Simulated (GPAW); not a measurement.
Runs of GPAW 26.7.0 on WC. It takes space group Fm-3m (No. 225, cubic). The conventional cell has a = 4.385 Å, b = 4.385 Å, c = 4.385 Å, α = 90.00°, β = 90.00°, γ = 90.00°. W (site symmetry m-3m) has 6 C at 2.19 Å as nearest neighbours. Around C (site symmetry m-3m) lie 6 W at 2.19 Å. Measurements of this composition are mostly on another form, of space group No. 187.

```tsv
task	level	potentials or basis	cell	k mesh	cutoff (eV)	maxiter	convergence	optimizer	fmax	max steps	gap on the mesh (eV)	pressure (GPa)
single point	PBE	GPAW PAW data sets (gpaw-data 1.2.1), pw	as given	8 × 8 × 8	650	120	default	-	-	-	none	-1.2
single point	PBE	GPAW PAW data sets (gpaw-data 1.2.1), pw	atoms moved at random, drawn with an rms of 0.05 Å	10 × 10 × 10	800	150	-	-	-	-	none	0.1
single point	PBE	GPAW PAW data sets (gpaw-data 1.2.1), pw	as given	10 × 10 × 10	800	150	-	-	-	-	none	(a)
relaxation of cell and atoms	PBEsol	PAW data sets generated in the run's folder for this functional, pw	relaxed	10 × 10 × 10	800	150	density=1e-05 forces=0.0001	BFGS	0.02 eV/Å	60	none	0.2
relaxation of cell and atoms	PBEsol	PAW data sets generated in the run's folder for this functional, pw	relaxed to 10 GPa	10 × 10 × 10	800	150	density=1e-05 forces=0.0001	BFGS	0.02 eV/Å	60	none	10.0
relaxation of cell and atoms	PBEsol	PAW data sets generated in the run's folder for this functional, pw	relaxed to 20 GPa	10 × 10 × 10	800	150	density=1e-05 forces=0.0001	BFGS	0.02 eV/Å	60	none	20.0
relaxation of cell and atoms	PBEsol	PAW data sets generated in the run's folder for this functional, pw	relaxed to 2 GPa	10 × 10 × 10	800	150	density=1e-05 forces=0.0001	BFGS	0.02 eV/Å	60	none	2.3
```

Alike in all rows: no spin polarisation; smearing fermi-dirac 0.05 eV.

**Question.** Fill in the values left out.

**Answer.** (a) -1.8.

Caveats: the real-space grid changes only in steps as the cell moves (some runs); the cutoff is short for stress and forces, so pressures can be off by a GPa or more (some runs).

A k mesh can miss the band edges, and the runs leave out spin-orbit coupling on W.

A gap of «none» marks a metal or a gap under the smearing width.

Wall-clock times with 2 atoms in the input: PBE single point (3 runs), 8.6 s to 2.6 min each; PBEsol cell relaxation (4 runs), 53 to 59 s each. They ran on one thread of AMD EPYC 7B13 (Zen 3) or Arm Neoverse V2. The times give a sense of scale, and aren't a controlled comparison. The hosts were shared with other jobs, which can slow a run.
